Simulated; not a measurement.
TiSe2:

```
Se Ti
1.0
     3.53600    0.00000    0.00000
    -1.76800    3.06227    0.00000
     0.00000    0.00000    6.00400
Se Ti
2 1
Direct
  0.66667 0.33333 0.74480
  0.33333 0.66667 0.25520
  0.00000 0.00000 0.00000
```

Base run:

```yaml
Program: an electronic-structure code
Functional: PBEsol
Potentials_or_basis: all-electron LAPW, scalar-relativistic
Cutoff: 248 eV (chosen from the basis error)
Basis_error_allowed: 0.002 eV/atom
k_mesh: 9 × 9 × 5
Occupations: fermi-dirac, width 0.05 eV
Spin: no spin polarisation
Hubbard_terms: Ti d U = 2 eV
```

Its results: band gap on the k mesh none (metal or under the smearing width); pressure -0.6 GPa; largest force 0.040 eV/Å.

Problem. After a change of settings the same cell gave: band gap on the k mesh 0.59 eV, indirect (least direct gap 0.97 eV); pressure 4.5 GPa; largest force 0.154 eV/Å. Which change was it?
A. hubbard terms from Ti d U = 2 eV to Ti d U = 6 eV
B. hubbard terms from Ti d U = 2 eV to Ti d U = 4 eV
C. hubbard terms from Ti d U = 2 eV to none

Solution. A.

Caveats: U is the effective U less J, on atomic orbitals that reach past the spheres; this functional lacks dispersion, which binds the layers, so the pressure and a relaxed spacing across them are unreliable; U without spin polarisation on a metal has little footing (some runs); an odd mesh through Γ misses points on the zone boundary, where band edges often lie (some runs).

Run times: 5 timed runs behind this (inputs of 3 atoms) needed 26 to 45 s of wall time each (median 38 s), on 2 threads of Intel Xeon at 2.5 GHz (Skylake/Cascade Lake). Launch command: `dft run input.yaml --threads 2 --pin off --max-ram 8192MiB --backend cpu --events-out ev --progress --plain --runs-dir out`. The hosts were shared with other jobs. The program was a development build.
